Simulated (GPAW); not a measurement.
# TePtSe (P3m1) in GPAW: further runs

Aim: see how the results for TePtSe move with the level of theory and the settings. Levels: LDA, PBEsol, PBEsol+D3, PBEsol+D3(BJ). Tasks: single point, relaxation of cell and atoms.

All numbers are computed with GPAW 26.7.0; they aren't measurements. Logs are shortened: lines on timing, memory, paths and dates and some standing lists are left out, and cuts for length are marked. The log counts tension as positive stress, the text compression.

### Step 1. The crystal as given

Symmetry: P3m1, No. 156, trigonal system. Conventional cell: a = 3.908 Å, b = 3.908 Å, c = 5.342 Å, α = 90.00°, β = 90.00°, γ = 120.00°. Pt (site symmetry 3m) has 3 Se at 2.59 Å and 3 Te at 2.65 Å as nearest neighbours. Te (site symmetry 3m) is surrounded by 3 Pt at 2.65 Å. Se (site symmetry 3m) has 3 Pt at 2.59 Å as nearest neighbours.

The cell comes from a database or a generator and needn't be the stable form of this composition.

### Step 2. Single point, LDA

run.py reads:

```python
from ase import Atoms
from ase.dft.bandgap import bandgap
from ase.io import write
from ase.units import GPa
from gpaw import GPAW, PW

atoms = Atoms(['Pt', 'Te', 'Se'],
              cell=[[3.9076674072, 0.0, 0.0],
                    [-1.9538337036, 3.3841392442, 0.0],
                    [0.0, 0.0, 5.34241448]],
              scaled_positions=[[0.3333333333, 0.6666666667, 0.99248566],
                                [0.0, 0.0, 0.25261467],
                                [0.6666666667, 0.3333333333, 0.75489867]],
              pbc=True)

calc = GPAW(mode=PW(450),
            xc='LDA',
            kpts={'size': (6, 6, 4), 'gamma': True},
            occupations={'name': 'fermi-dirac', 'width': 0.05},
            nbands=26,
            maxiter=120,
            txt='gpaw.txt')
atoms.calc = calc
energy = atoms.get_potential_energy()
forces = atoms.get_forces()
stress = atoms.get_stress()
calc.write('gs.gpw')
write('result.traj', atoms)
print(f'Energy: {energy:.6f} eV')
print('Forces (eV/A):')
print(forces.round(4))
print('Stress (GPa):', (stress / GPa).round(3))
print('Fermi level:', round(calc.get_fermi_level(), 4), 'eV')
print(f'Gap: {bandgap(calc)[0]:.4f} eV, direct: {bandgap(calc, direct=True)[0]:.4f} eV')
```

Potentials or basis: the program's PAW data sets (release 1.2.1) made for this functional, pw.

Started as:

```bash
$ OMP_NUM_THREADS=1 python run.py
```

gpaw.txt:

```text
__  _  _
 | _ |_)|_||  |
 |__||  | ||/\| - 26.7.0

Input parameters:
  mode=PW(ecut=450.00000000000006),
  kpts=MonkhorstPack(size=(6, 6, 4), gamma=True),
  maxiter=120,
  nbands=26,
  occupations=Occupations(name='fermi-dirac', width=0.05),
  xc=XC(name='LDA')

Diagonalizing LCAO Hamiltonian
Converting LCAO to pw mode

         Pt

             Se

       Te

Atoms  # Å, Bohr magnetons
|   | symbol |         x |        y |        z |    initial magnetic moments |
|---|--------|-----------|----------|----------|-----------------------------|
| 0 |     Pt | -0.000000 | 2.256093 | 5.302270 | ( 0.0000,  0.0000,  0.0000) |
| 1 |     Te |  0.000000 | 0.000000 | 1.349572 | ( 0.0000,  0.0000,  0.0000) |
| 2 |     Se |  1.953834 | 1.128046 | 4.032982 | ( 0.0000,  0.0000,  0.0000) |

Unit cell  # Å
| periodic |         x |        y |        z |  lengths |     angles |
|----------|-----------|----------|----------|----------|------------|
|      yes |  3.907667 | 0.000000 | 0.000000 | 3.907667 |  90.000000 |
|      yes | -1.953834 | 3.384139 | 0.000000 | 3.907667 |  90.000000 |
|      yes |  0.000000 | 0.000000 | 5.342414 | 5.342414 | 120.000000 |

Number of symmetries: 6
Symmetry operations  # r_c * U_cc + t_c -> r_c
|   | kind |            matrix            |
|---|------|------------------------------|
| 0 |  σ   |  1, 1, 0,  0,-1, 0,  0, 0, 1 |
| 1 |  E   |  1, 0, 0,  0, 1, 0,  0, 0, 1 |
| 2 |  C3  |  0, 1, 0, -1,-1, 0,  0, 0, 1 |
| 3 |  σ   |  0,-1, 0, -1, 0, 0,  0, 0, 1 |
| 4 |  σ   | -1, 0, 0,  1, 1, 0,  0, 0, 1 |
| 5 |  C3  | -1,-1, 0,  1, 0, 0,  0, 0, 1 |

BZ-sampling:
  Number of BZ points: 144
  Number of IBZ points: 24

  Monkhorst-Pack size: [6, 6, 4]
  Monkhorst-Pack shift: [0.08333333333333333, 0.08333333333333333, 0.125]

K-points  # in reciprocal-cell coordinates
|     |                                coordinates |     weight |
|-----|--------------------------------------------|------------|
|   0 | (  0.00000000,   0.00000000,   0.00000000) | 0.00694444 |
|   1 | (  0.00000000,   0.00000000,   0.25000000) | 0.01388889 |
|   2 | (  0.00000000,   0.00000000,   0.50000000) | 0.00694444 |
|   3 | (  0.16666667,   0.00000000,  -0.25000000) | 0.04166667 |
|   4 | (  0.16666667,   0.00000000,   0.00000000) | 0.04166667 |
|   5 | (  0.16666667,   0.00000000,   0.25000000) | 0.04166667 |
|   6 | (  0.16666667,   0.00000000,   0.50000000) | 0.04166667 |
|   7 | (  0.33333333,  -0.16666667,   0.00000000) | 0.04166667 |
|   8 | (  0.33333333,  -0.16666667,   0.25000000) | 0.08333333 |
|   9 | (  0.33333333,  -0.16666667,   0.50000000) | 0.04166667 |
| ... |                                            |            |
|  23 | (  0.50000000,   0.50000000,   0.50000000) | 0.02083333 |

Plane wave coefficients: 1548
Cutoff: 450.00000000000006 eV

Spin-components: 1 (collinear spins)
Bands:           26
Projectors:      16
Spin-degeneracy: 2
Datatype:        complex128

Parallelization:
  kpt:    1
  domain: 1
  band:   1

Density:
  Valence electrons: 28.0
  Components: 1
  Grid points: [20 20 27]
  Charge: 0.0  # |e|

Potential:
  Grid points: [20 20 27]

species:
  Pt:
    name:    Platinum
    Z:       78.0
    valence: 16
    core:    62
    charge:  0.0  # [|e|]
    compensation charges:
      type: gauss
      rc: 0.41  # [Å]
      lmax: 2
    cutoffs:
      filter: 2.26  # [Å]
      core: 2.26  # [Å]
    projectors
    | kind |    occ | energy [eV] | rcut [Å] |
    |------|--------|-------------|----------|
    |   6s |  1.000 |      -5.930 |    1.307 |
    |   5p |  6.000 |     -56.318 |    1.371 |
    |   6p |  0.000 |      -0.962 |    1.371 |
    |   5d |  9.000 |      -6.387 |    1.307 |
    |    s |        |      21.281 |    1.307 |
    |    d |        |      20.825 |    1.307 |

    Using partial waves for Pt as LCAO basis

  Te:
    name:    Tellurium
    Z:       52.0
    valence: 6
    core:    46
    charge:  0.0  # [|e|]
    compensation charges:
      type: gauss
      rc: 0.36  # [Å]
      lmax: 2
    cutoffs:
      filter: 2.09  # [Å]
      core: 3.17  # [Å]
    projectors
    | kind |    occ | energy [eV] | rcut [Å] |
    |------|--------|-------------|----------|
    |   5s |  2.000 |     -15.337 |    1.180 |
    |   5p |  4.000 |      -6.113 |    1.196 |
    |    s |        |      11.875 |    1.180 |
    |    p |        |      21.098 |    1.196 |
    |    d |        |       0.000 |    1.238 |

    Using partial waves for Te as LCAO basis

  Se:
    name:    Selenium
    Z:       34.0
    valence: 6
    core:    28
    charge:  0.0  # [|e|]
    compensation charges:
      type: gauss
      rc: 0.27  # [Å]
      lmax: 2
    cutoffs:
      filter: 1.77  # [Å]
      core: 2.67  # [Å]
    projectors
    | kind |    occ | energy [eV] | rcut [Å] |
    |------|--------|-------------|----------|
    |   4s |  2.000 |     -17.472 |    0.847 |
    |   4p |  4.000 |      -6.656 |    1.005 |
    |    s |        |       9.739 |    0.847 |
    |    p |        |      20.555 |    1.005 |
    |    d |        |       0.000 |    0.847 |

    Using partial waves for Se as LCAO basis

Reference energy: -750751.418653  # eV

eigensolver:
  PPCG
  Converge bands: occupied
  niter=2

density mixing:
  MSR1-Mixer
  Pratt-step length: 0.05
  Maximum mixing coefficient: 0.75
  Old densities: 10
  SVD Regularization: 0.005
  Good broyden scale: 1.0
  Trust region scale: 1.0
  Backstep threshold: 4.0
  History deletion threshold: 6.0
  Fourier metric: weight=20.0, sigma=0.015

occupation numbers:
  Fermi-Dirac:
    width: 0.0500  # eV

poisson solver:
  ecut: 3600.0000000000005  # eV

xc functional:
  name: None

convergence criteria:
- Maximum [total energy] change in last 3 cyles: 0.0005 eV / valence electron
- Maximum integral of absolute [dens]ity change: 0.0001 electrons / valence electron
- Maximum integral of absolute [eigenst]ate change: 4e-08 eV^2 / valence electron
maximum number of iterations: 120

SCF iterations
|iter     | |      energy | eigst |  dens |
|---------|-|-------------|-------|-------|
|iter:   1| |  -17.854196 | +0.13 |       |
|iter:   2| |  -17.607839 | -1.96 | -1.13 |
|iter:   3| |  -17.138093 | -2.05 | -1.19 |
|iter:   4| |  -17.084287 | -3.17 | -1.57 |
|iter:   5| |  -17.070921 | -3.71 | -1.93 |
|iter:   6| |  -17.069867 | -4.37 | -2.48 |
|iter:   7| |  -17.069614c| -5.08 | -2.81 |
|iter:   8| |  -17.069605c| -5.87 | -3.31 |
|iter:   9| |  -17.069607c| -6.99 | -3.95 |
|iter:  10| |  -17.069607c| -7.74c| -4.75c|

Converged in 10 steps
Energy contributions relative to reference atoms: (reference = -750751.418653)

Energy contributions:
  Kinetic:          -1.875842
  Coulomb:          -0.516915
  Zero:             -0.544405
  External:          0.000000
  Xc:              -14.128963
  Entropy:          -0.006965
  Spinorbit:         0.000000
  ----------------------------
  Free energy:     -17.073089
  Extrapolated:    -17.069607

dipole moment: (-8.533206, -14.427649, 17.234412)  # |e|*Ang

Fermi level: 7.476
Eigenvalues  # (at kpt = [0.000, 0.000, 0.000])
| band index |      eig [eV] | occ [0-2] |
|------------|---------------|-----------|
|          0 |       -46.073 |     2.000 |
|        ... |               |           |
|          5 |         0.877 |     2.000 |
|          6 |         1.678 |     2.000 |
|          7 |         1.678 |     2.000 |
|          8 |         3.753 |     2.000 |
|          9 |         3.753 |     2.000 |
|         10 |         4.925 |     2.000 |
[... 8 lines left out ...]
|         19 |        14.082 |     0.000 |
|         20 |        17.244 |     0.000 |
|        ... |               |           |
|         25 |        18.850 |     0.000 |

No gap
No difference between direct/indirect transitions

Forces  # eV/Ang
|        x |        y |        z |
|----------|----------|----------|
| -0.00000 |  0.00000 |  0.04657 |  # Pt   0
| -0.00000 | -0.00000 | -0.23719 |  # Te   1
| -0.00000 |  0.00000 |  0.19048 |  # Se   2

Stress tensor  # eV/Ang^3
|         x |         y |         z |
|-----------|-----------|-----------|
|  0.032457 | -0.000000 |  0.000000 |
| -0.000000 |  0.032457 | -0.000000 |
|  0.000000 | -0.000000 |  0.036064 |

# Writing to gs.gpw (mode='')
```

Wall time 13 s (1 thread of Arm Neoverse V2, shared host); peak memory 0.16 GiB.

What came out:

| Property | Result |
| --- | --- |
| Free energy | -17.0731 eV |
| Pressure | -5.4 GPa |
| Largest force | 0.237 eV/Å |
| Band gap on the k mesh | none (metal or under the smearing width) |

Forces in eV/Å, atoms in the order of the input:
```
Pt   0.000  0.000  0.047
Te   0.000  0.000 -0.237
Se   0.000  0.000  0.190
```

Stress tensor (GPa, compression positive):
```
-5.20  0.00  0.00
 0.00 -5.20  0.00
 0.00  0.00 -5.78
```

Caveat: the cutoff is short for stress and forces, so pressures can be off by a GPa or more. Spin-orbit coupling is left out, which matters for the levels of Pt, Te.

### Step 3. Relaxation of cell and atoms, PBEsol

run.py reads:

```python
from ase import Atoms
from ase.filters import FrechetCellFilter
from ase.io import write
from ase.optimize import BFGS
from gpaw import GPAW, PW, setup_paths

setup_paths.insert(0, '.')

atoms = Atoms(['Pt', 'Te', 'Se'],
              cell=[[3.9076674072, 0.0, 0.0],
                    [-1.9538337036, 3.3841392442, 0.0],
                    [0.0, 0.0, 5.34241448]],
              scaled_positions=[[0.3333333333, 0.6666666667, 0.99248566],
                                [0.0, 0.0, 0.25261467],
                                [0.6666666667, 0.3333333333, 0.75489867]],
              pbc=True)

calc = GPAW(mode=PW(600),
            xc='PBEsol',
            kpts={'size': (6, 6, 4), 'gamma': True},
            occupations={'name': 'fermi-dirac', 'width': 0.05},
            nbands=26,
            convergence={'density': 1e-05, 'forces': 0.0001},
            maxiter=150,
            txt='gpaw.txt')
atoms.calc = calc
opt = BFGS(FrechetCellFilter(atoms), trajectory='relax.traj', logfile='-')
done = opt.run(fmax=0.02, steps=60)
calc.write('gs.gpw')
write('result.traj', atoms)
print('Converged:', done)
print('Cell:', atoms.cell.cellpar().round(4))
print('Volume:', round(atoms.get_volume(), 4))
print(atoms.get_scaled_positions().round(5))
```

Potentials or basis: PAW data sets generated in the run's folder for this functional, pw.

Started as:

```bash
$ gpaw-setup -f PBEsol Pt Se Te
$ OMP_NUM_THREADS=1 python run.py
```

Wall time 7.3 min (1 thread of Arm Neoverse V1, shared host); peak memory 0.32 GiB.

It converged, with:

```
Free energy                            : -15.9564 eV
Relaxed volume                         : 21.80 Å³/atom
Relaxed cell                           : a = 3.905 Å, b = 3.905 Å, c = 4.954 Å, α = 90.00°, β = 90.00°, γ = 120.00°
Space group after relaxing (to 0.05 Å) : P3m1 (No. 156)
Energy gained by relaxing              : 22.1 meV/atom
Ionic steps                            : 14
Pressure after relaxing                : 0.0 GPa
Largest force after relaxing           : 0.007 eV/Å
Band gap on the k mesh                 : none (metal or under the smearing width)
```

Forces in eV/Å, atoms in the order of the input:
```
Pt   0.000  0.000 -0.002
Te   0.000  0.000  0.007
Se   0.000  0.000 -0.006
```

Step by step:
| step | energy change (eV) | largest force (eV/Å) | pressure (GPa) | volume (Å³) |
| --- | --- | --- | --- | --- |
| 1 | 0.0000 | 0.0493 | -2.80 | 70.65 |
| 2 | -0.0067 | 0.0343 | -2.18 | 70.23 |
| 3 | -0.0193 | 0.3021 | 0.09 | 68.67 |
| 4 | -0.0224 | 0.3063 | 0.32 | 68.37 |
| 5 | -0.0465 | 0.2273 | 2.20 | 64.97 |
| 6 | -0.0529 | 0.1522 | 1.09 | 65.55 |
| 7 | -0.0579 | 0.1765 | -0.05 | 65.72 |
| 8 | -0.0597 | 0.1763 | -0.29 | 65.74 |
| 9 | -0.0633 | 0.1605 | -0.40 | 65.62 |
| 10 | -0.0647 | 0.1395 | -0.18 | 65.49 |
| 11 | -0.0655 | 0.1235 | 0.09 | 65.38 |
| 12 | -0.0661 | 0.0836 | 0.21 | 65.34 |
| 13 | -0.0664 | 0.0303 | 0.16 | 65.36 |
| 14 | -0.0664 | 0.0073 | 0.05 | 65.40 |

Final structure:
```yaml
crystal:
  lattice:
    - [3.90450, 0.00000, 0.00000]
    - [-1.95225, 3.38140, 0.00000]
    - [0.00000, 0.00000, 4.95371]
  atoms:
    - { symbol: Pt, position: [0.33333, 0.66667, 0.99153] }
    - { symbol: Te, position: [0.00000, 0.00000, 0.26852] }
    - { symbol: Se, position: [0.66667, 0.33333, 0.73995] }
```

Levels at points of the mesh, in eV from the Fermi level:
```csv
k point,band 12,band 13,band 14,band 15,band 16,band 17
"(0.00, 0.00, 0.00)",-0.76,-0.76,1.11,1.11,1.24,2.65
"(0.00, 0.00, 0.50)",-1.48,-1.48,-1.46,2.40,2.40,4.62
"(0.50, 0.50, 0.00)",-3.37,-3.22,-2.83,0.31,2.61,4.41
"(0.50, 0.50, 0.50)",-3.14,-2.45,-0.85,0.51,1.40,4.50
```

Caveat: the real-space grid changes only in steps as the cell moves.

(Continued in part 2 of 2.)
